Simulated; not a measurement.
## Epitaxial strain in Ti3C2: moduli and critical thickness

The calculation used DFT r2SCAN, scalar-relativistic, plane waves, PAW. Settings: 500 eV cutoff, 12×12×4 k-mesh, Gaussian smearing of 0.10 eV, no spin polarisation.

Reference structure (relaxed):

```
Ti C
1.0
     3.06405    0.00000    0.00000
    -1.53202    2.65354    0.00000
     0.00000    0.00000   15.11852
Ti C
6 4
Direct
  0.33333 0.66667 0.84420
  0.66667 0.33333 0.34420
  0.66667 0.33333 0.15580
  0.33333 0.66667 0.65580
  0.00000 0.00000 0.00000
  0.00000 0.00000 0.50000
  0.66667 0.33333 0.91416
  0.33333 0.66667 0.41416
  0.66667 0.33333 0.58584
  0.33333 0.66667 0.08584
```

The a-b plane is strained alike in both directions, as on a substrate, while c and the atoms relax within the symmetry that the strain leaves. Stress is positive in compression; energies are free energies at the smearing used, per atom. In a metal the modulus and the response of c depend on the k mesh and the smearing, and in simple metals such as Al they can be off by tens of per cent.

```
strain (%) c (Å)  σ in plane (GPa)  ΔE (meV/atom)
      -4.0  15.2700             20.70          59.76
      -2.0  15.1888              9.77          14.51
      +0.0  15.1185             -0.01           0.00
      +2.0  15.0526             -8.42          13.43
      +4.0  14.9904            -15.40          51.22
```

Problem. Get the biaxial modulus twice, from the stresses and from the energies of the innermost pair.

Solution. From stress: M = −Δσ/Δε = (9.77 − (-8.42)) / 0.040 = 455 GPa. Two in-plane directions each store σε/2, so the energy density is Mε²: M = (mean ΔE)/(V ε²) = 13.97 meV / (12.292 Å³ × 0.020²) × 0.16022 GPa Å³/meV = 455 GPa. The two agree.

Problem. How well does Mε², with M from the stresses, predict the outermost points?

Solution. 55.8 meV predicted against 59.8 computed at -4.0 %; 55.8 meV predicted against 51.2 computed at +4.0 %. Compression costs more than stretching, the usual sign of bonds that stiffen as they shorten.

Problem. How does c respond, and up to what thickness can a film with 1 % or 2 % misfit stay coherent on a thick substrate?

Solution. c answers with ε_c = −0.23 ε. In an isotropic solid that ratio is 2ν/(1 − ν), so ν = r/(2 + r) = 0.10. A film of thickness h stores Mε²h per area, 45.5 mJ/m² per nm at 1 %. The Matthews–Blakeslee balance for pure edge misfit dislocations, h = b/(8πf(1 + ν)) × (ln(h/b) + 1), with b taken as the in-plane vector a = 3.06 Å, solved by iteration, gives 3.9 nm at f = 1 % and 1.4 nm at 2 %. This is an isotropic estimate in which the moduli cancel; the real Burgers vector, glide system, anisotropy and slow kinetics can shift it by a factor of a few, mostly upward.

Wall times with 10 atoms in the input, where recorded: r2SCAN single point, 19 s; r2SCAN cell relaxation (4 runs), 1.8 to 3.2 min each. They ran on 2 threads of Arm Neoverse V2. Launch command: `dft run input.yaml --threads 2 --pin off --max-ram 5120MiB --backend cpu --events-out ev --progress --plain --runs-dir out`. Each time covers all that its run computed. The hosts were shared, so the times are rough. The program was a development build.
